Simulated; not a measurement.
## Computed properties of KSnSb (P6_3mc)

All numbers come from a plane-wave code. (Simulation; no magnetic order is allowed.)

Structure: a 6-atom cell of KSnSb started from a crystallographic database, at its r2SCAN minimum. The symmetry is P6_3mc (No. 186, hexagonal); conventional cell a = 4.416 Å, c = 13.095 Å, 36.85 Å³ an atom. K is surrounded by 4 Sb at 3.56–4.06 Å and 3 Sn at 3.68 Å; Sn is surrounded by 3 Sb at 2.92 Å and 3 K at 3.68 Å; Sb is surrounded by 3 Sn at 2.92 Å and 4 K at 3.56–4.06 Å.

Relaxed lattice by functional, symmetry kept:
```json
{"functional": "PBE", "k mesh": "6×6×2", "a (Å)": "4.470", "c (Å)": "13.163", "volume (Å³/atom)": "37.95"}
{"functional": "r2SCAN", "k mesh": "6×6×2", "a (Å)": "4.416", "c (Å)": "13.095", "volume (Å³/atom)": "36.85"}
{"functional": "PBEsol", "k mesh": "6×6×2", "a (Å)": "4.377", "c (Å)": "12.944", "volume (Å³/atom)": "35.79"}
{"functional": "LDA", "k mesh": "6×6×2", "a (Å)": "4.334", "c (Å)": "12.571", "volume (Å³/atom)": "34.08"}
```

Band edges at fixed r2SCAN geometry:
```csv
level,k mesh,gap (eV),kind,edges,least direct gap (eV)
LDA,6×6×2,0.22,indirect,K–Γ (0.89) → Γ,0.42
PBE,6×6×2,0.27,indirect,K–Γ (0.90) → Γ,0.39
PBE+SOC,6×6×2,0.18,indirect,K–Γ (0.89) → Γ,0.37
r2SCAN,6×6×2,0.54,indirect,K–Γ (0.89) → Γ,0.57
HSE06,6×6×2,0.67,indirect,K–Γ (0.89) → Γ,0.69
DDH-PBE0,6×6×2,0.52,indirect,K–Γ (0.89) → Γ,0.59
PBE0,6×6×2,1.21,indirect,K–Γ (0.89) → Γ,1.22
r2SCAN0,6×6×2,1.42,indirect,K–Γ (0.89) → Γ,1.42
```
PBE, PBE+SOC: smearing of 0.02 eV; the others have fixed occupations.
Wave cutoffs: 420 eV, 500 eV (r2SCAN, r2SCAN0).
Points off the special ones are mesh points or PBE's searched band edges, reused at the other levels.

HSE06 gives an indirect gap of 0.67 eV, from K–Γ (0.89 of the way from K) to Γ; the least direct gap is 0.69 eV at Γ. Least and direct gap differ so little that the kind isn't settled. Spin-orbit coupling changes the PBE gap by -0.09 eV, to 0.18 eV.

r2SCAN covers 67 % of the step from PBE to HSE06. Spin-orbit coupling moves the least or the direct gap by up to 0.09 eV, so it is at the margin where a tenth of an eV counts. Direct and least gap lie within 0.04 eV at some levels, so the kind of gap isn't settled.

PBE (ground state on 6×6×2): The electronic dielectric tensor ε∞ is 13.67 along x and y, 8.81 along z. Born charges, averaged over directions: K +1.20, Sn +0.47, Sb -1.67 e.

Only the levels marked +SOC include spin-orbit coupling.

The meshes of the hybrids are coarse, so their gaps aren't converged to the digits shown.

Time and hardware: 13 timed runs behind this (inputs of 6 atoms) took 5.4 s to 3.9 min of wall time each (median 24 s), on 2 threads of AMD EPYC 7R13 (Zen 3), plus one NVIDIA H100 GPU for 5 of the runs. Of these: LDA single point, 5.4 s on 2 threads; PBE band structure, 16 s on 2 threads; PBEsol relaxation, 24 s on 2 threads; LDA relaxation, 24 s on 2 threads; r2SCAN0 single point, 73 s on one NVIDIA H100 GPU, with 2 threads; PBE0 single point, 1.8 min on one NVIDIA H100 GPU, with 2 threads. Launch command of the longest: `dft run input.yaml --threads 2 --pin off --max-ram 20275MiB --backend cpu --events-out ev --progress --plain --runs-dir out`. The times give a sense of scale, and aren't a controlled comparison. The hosts were shared, so the times are rough. The program was a development build.
